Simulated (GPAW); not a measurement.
Crystal: MnRh.

```
Rh Mn
1.0
     3.04400    0.00000    0.00000
     0.00000    3.04400    0.00000
     0.00000    0.00000    3.04400
Rh Mn
1 1
Direct
  0.50000 0.50000 0.50000
  0.00000 0.00000 0.00000
```

Base run:

| Item | Value |
| --- | --- |
| Program | GPAW 26.7.0 |
| Functional | PBEsol |
| Potentials or basis | PAW data sets generated in the run's folder for this functional |
| Cutoff | 600 eV |
| Basis | pw |
| k mesh | 9 × 9 × 9 |
| Occupations | fermi-dirac, width 0.05 eV |
| Spin | collinear spin, ferromagnetic start |
| Starting moments | [0.6, 4.0] μB |
| Hubbard terms | Mn d U = 2 eV |

Its results: pressure -1.2 GPa; net moment 4.16 μB per cell; site moments Rh +0.15; Mn +3.84 μB.

Question: The run is repeated on the same cell with these changes: hubbard terms from Mn d U = 2 eV to Mn d U = 8 eV. What comes out?

Answer: Pressure 16.1 GPa; net moment 4.87 μB per cell; site moments Rh +0.17; Mn +4.47 μB.

Caveats: the U is typed as a test and isn't derived for this compound.

Time and hardware: of two timed runs behind this (PBEsol+U band structure; inputs of 2 atoms), the shorter took 73 s of wall time and the longer 90 s, on one thread of Intel Xeon Platinum 8488C (Sapphire Rapids). The hosts were shared with other jobs.
